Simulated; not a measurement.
A relaxation computed with an electronic-structure code, from input to last step.

```yaml
crystal:
  lattice:
    - [2.6659475296, -8.9992645919, -0.0069975643]
    - [2.6659475296, 8.9992645919, -0.0069975643]
    - [-0.9052191788, 0.0, 5.2155551295]
  atoms:
    - { symbol: Al, position: [0.8538631327, 0.8538631327, 0.4874273] }
    - { symbol: Al, position: [0.4956585508, 0.4956585508, 0.8480319268] }
    - { symbol: Al, position: [0.2643146015, 0.4183450648, 0.3125167495] }
    - { symbol: Al, position: [0.4183450648, 0.2643146015, 0.3125167495] }
    - { symbol: Al, position: [0.0672590592, 0.3039040319, 0.784572417] }
    - { symbol: Al, position: [0.3039040319, 0.0672590592, 0.784572417] }
    - { symbol: Al, position: [0.6955173172, 0.9426717279, 0.1929227748] }
    - { symbol: Al, position: [0.9426717279, 0.6955173172, 0.1929227748] }
    - { symbol: Al, position: [0.0799429161, 0.5502867412, 0.4177926052] }
    - { symbol: Al, position: [0.5502867412, 0.0799429161, 0.4177926052] }
    - { symbol: Al, position: [0.7266227027, 0.2266097434, 0.9280301533] }
    - { symbol: Al, position: [0.2266097434, 0.7266227027, 0.9280301533] }
    - { symbol: W, position: [0.0091907264, 0.0091907264, 0.0071760803] }
    - { symbol: W, position: [0.5338006988, 0.8073303653, 0.6697192568] }
    - { symbol: W, position: [0.8073303653, 0.5338006988, 0.6697192568] }
basis:
  ecutwfc: 420
kpoints:
  mp_grid: { grid: [8, 8, 8] }
hamiltonian:
  xc: pbe
scf:
  occupations: { method: gaussian, width: 0.1 }
output:
  forces: true
  stress: true
  eigenvalues: true
relax:
  adjacent_minimum: "off"
  f_tol: 0.01
  max_steps: 30
  cell: { stress_tol: 0.1, fix: [volume] }
```

```bash
dft run input.yaml --threads 4 --pin off --max-ram 9216MiB --backend cpu --events-out ev --progress --plain --runs-dir out
```

Level of theory: DFT PBE, scalar-relativistic, plane waves, PAW.

The volume is held at 1.03 times that of the relaxed cell.

Of 5 frames 4 are shown, positions in Å and forces in eV/Å; the SCF threshold varies from step to step. Steps run on the plane waves of an earlier cell, with a Pulay correction in the pressure. The basis is chosen afresh for the last frame, the zero of the energies, and at times for earlier ones too; energy and pressure step there, also at an unchanged geometry.

```xyz
15
Lattice="2.6659 -8.9993 -0.0070 2.6659 8.9993 -0.0070 -0.9052 0.0000 5.2156" Properties=species:S:1:pos:R:3:forces:R:3 pbc="T T T" step=1 free_energy_over_end_meV_per_atom=0.55 pressure_GPa=-3.56
Al    4.1115    0.0000    2.5303   -0.0102    0.0000    0.0305
Al    1.8751    0.0000    4.4160    0.0365    0.0000   -0.0126
Al    1.5370    1.3862    1.6252   -0.0086   -0.0182    0.0149
Al    1.5370   -1.3862    1.6252   -0.0086    0.0182    0.0149
Al    0.2793    2.1296    4.0894   -0.0225   -0.0622    0.0172
Al    0.2793   -2.1296    4.0894   -0.0225    0.0622    0.0172
Al    4.1927    2.2242    0.9947   -0.0073   -0.0758   -0.0148
Al    4.1927   -2.2242    0.9947   -0.0073    0.0758   -0.0148
Al    1.3020    4.2327    2.1746    0.0374    0.0329    0.0523
Al    1.3020   -4.2327    2.1746    0.0374   -0.0329    0.0523
Al    1.7012   -4.4997    4.8335   -0.0041   -0.0100   -0.0777
Al    1.7012    4.4997    4.8335   -0.0041    0.0100   -0.0777
W     0.0425    0.0000    0.0373    0.0890    0.0000    0.0821
W     2.9691    2.4616    3.4836   -0.0527    0.0288   -0.0420
W     2.9691   -2.4616    3.4836   -0.0527   -0.0288   -0.0420
15
Lattice="2.6626 -9.0046 -0.0097 2.6626 9.0046 -0.0097 -0.9093 0.0000 5.2200" Properties=species:S:1:pos:R:3:forces:R:3 pbc="T T T" step=2 free_energy_over_end_meV_per_atom=0.13 pressure_GPa=-3.20
Al    4.1010    0.0000    2.5448    0.0174    0.0000    0.0028
Al    1.8819    0.0000    4.4214   -0.0189    0.0000    0.0237
Al    1.5290    1.3847    1.6355   -0.0131    0.0121    0.0084
Al    1.5290   -1.3847    1.6355   -0.0131   -0.0121    0.0084
Al    0.2703    2.1166    4.0978    0.0220    0.0219   -0.0058
Al    0.2703   -2.1166    4.0978    0.0220   -0.0219   -0.0058
Al    4.1771    2.2054    0.9854   -0.0260    0.0106    0.0020
Al    4.1771   -2.2054    0.9854   -0.0260   -0.0106    0.0020
Al    1.3146    4.2494    2.1695    0.0037    0.0128   -0.0025
Al    1.3146   -4.2494    2.1695    0.0037   -0.0128   -0.0025
Al    1.6931   -4.5098    4.8163   -0.0095    0.0114    0.0137
Al    1.6931    4.5098    4.8163   -0.0095   -0.0114    0.0137
W     0.0531    0.0000    0.0535   -0.0558    0.0000   -0.0798
W     2.9543    2.4673    3.4774    0.0516    0.0224    0.0109
W     2.9543   -2.4673    3.4774    0.0516   -0.0224    0.0109
15
Lattice="2.6647 -8.9996 -0.0112 2.6647 8.9996 -0.0112 -0.9131 0.0000 5.2192" Properties=species:S:1:pos:R:3:forces:R:3 pbc="T T T" step=3 free_energy_over_end_meV_per_atom=0.02 pressure_GPa=-3.23
Al    4.1038    0.0000    2.5390    0.0048    0.0000   -0.0018
Al    1.8776    0.0000    4.4222   -0.0018    0.0000    0.0031
Al    1.5231    1.3855    1.6357   -0.0095    0.0037    0.0065
Al    1.5231   -1.3855    1.6357   -0.0095   -0.0037    0.0065
Al    0.2721    2.1190    4.0969    0.0031    0.0107   -0.0022
Al    0.2721   -2.1190    4.0969    0.0031   -0.0107   -0.0022
Al    4.1721    2.2030    0.9800   -0.0060    0.0014    0.0006
Al    4.1721   -2.2030    0.9800   -0.0060   -0.0014    0.0006
Al    1.3210    4.2508    2.1694    0.0063    0.0096    0.0005
Al    1.3210   -4.2508    2.1694    0.0063   -0.0096    0.0005
Al    1.6930   -4.5057    4.8175   -0.0027   -0.0007    0.0042
Al    1.6930    4.5057    4.8175   -0.0027    0.0007    0.0042
W     0.0494    0.0000    0.0470    0.0123    0.0000   -0.0100
W     2.9593    2.4669    3.4742    0.0011    0.0038   -0.0052
W     2.9593   -2.4669    3.4742    0.0011   -0.0038   -0.0052
15
Lattice="2.6650 -9.0005 -0.0109 2.6650 9.0005 -0.0109 -0.9126 0.0000 5.2180" Properties=species:S:1:pos:R:3:forces:R:3 pbc="T T T" step=5 free_energy_over_end_meV_per_atom=0.00 pressure_GPa=-3.22
Al    4.1056    0.0000    2.5378   -0.0004    0.0000   -0.0012
Al    1.8780    0.0000    4.4224   -0.0010    0.0000    0.0002
Al    1.5187    1.3866    1.6378    0.0008   -0.0012   -0.0004
Al    1.5187   -1.3866    1.6378    0.0008    0.0012   -0.0004
Al    0.2738    2.1217    4.0968   -0.0002    0.0011    0.0007
Al    0.2738   -2.1217    4.0968   -0.0002   -0.0011    0.0007
Al    4.1682    2.2010    0.9779   -0.0025   -0.0017   -0.0011
Al    4.1682   -2.2010    0.9779   -0.0025    0.0017   -0.0011
Al    1.3279    4.2557    2.1696    0.0023    0.0036   -0.0007
Al    1.3279   -4.2557    2.1696    0.0023   -0.0036   -0.0007
Al    1.6939   -4.5064    4.8181   -0.0009    0.0002    0.0014
Al    1.6939    4.5064    4.8181   -0.0009   -0.0002    0.0014
W     0.0503    0.0000    0.0445    0.0057    0.0000    0.0094
W     2.9608    2.4678    3.4726   -0.0016   -0.0018   -0.0042
W     2.9608   -2.4678    3.4726   -0.0016    0.0018   -0.0042
```

The run took 4.7 min on 4 threads of Arm Neoverse V1, with other jobs on the host, peak memory 1.7 GiB.

Spin–orbit coupling is left out, which can shift energies with elements as heavy as these.